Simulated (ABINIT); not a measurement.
Runs of ABINIT 10.8.3 (patched build) on TlBr. The structure is cubic, space group Pm-3m (No. 221). The conventional cell has a = 3.980 Å, b = 3.980 Å, c = 3.980 Å, α = 90.00°, β = 90.00°, γ = 90.00°. Tl (site symmetry m-3m) has 8 Br at 3.45 Å as nearest neighbours. Around Br (site symmetry m-3m) lie 8 Tl at 3.45 Å. 

| task | level | potentials or basis | spin | k mesh | cutoff (eV) | fine-grid cutoff | gap on the mesh (eV) | pressure (GPa) |
| --- | --- | --- | --- | --- | --- | --- | --- | --- |
| single point | r2SCAN | JTH PAW PBE v2.0 | off | 9 × 9 × 9 | 707 | 1306.15 eV | (a) | 0.1 |
| band structure | SOGGA | JTH PAW PBE v2.0 | SOC, no magnetisation | 7 × 7 × 7 | 599 | 1197.3 eV | - | -1.8 |
| single point | LDA | JTH PAW LDA v2.0 | off | 4 × 4 × 4 | 463 | 925.187 eV | (b) | - |
| band structure | PBEsol | PseudoDojo NC SR PBEsol v0.4.1 standard | off | 7 × 7 × 7 | 844 | - | - | -1.2 |

Alike in all rows: cell as given; smearing fermi-dirac 0.05 eV.

Question: Fill in the values left out.

Answer: (a) 2.56; (b) 1.66.

Caveats: the PAW data sets were made with another functional, which shifts forces and pressure a little (some runs); spin-orbit coupling is left out, which as a rule narrows the gap of such compounds by several tenths of an eV (some runs); an odd mesh through Γ misses points on the zone boundary, where band edges often lie (some runs); spin-orbit coupling is left out, which moves the levels of the heavy elements (some runs).

A k mesh can miss the band edges, and rows without SOC leave out spin-orbit coupling on Br, Tl.

Runs at the PBE level aren't shown here.

Wall-clock times with 2 atoms in the input: LDA single point, 6.5 s; PBEsol band structure, 67 s; r2SCAN single point, 2.8 min; SOGGA band structure with spin-orbit coupling, 4.6 min. They ran on one thread of Intel Xeon at 2.7 GHz. Launch command: `abinit run.abi > log 2>&1`. The times give a sense of scale, and aren't a controlled comparison. The hosts were shared with other jobs.
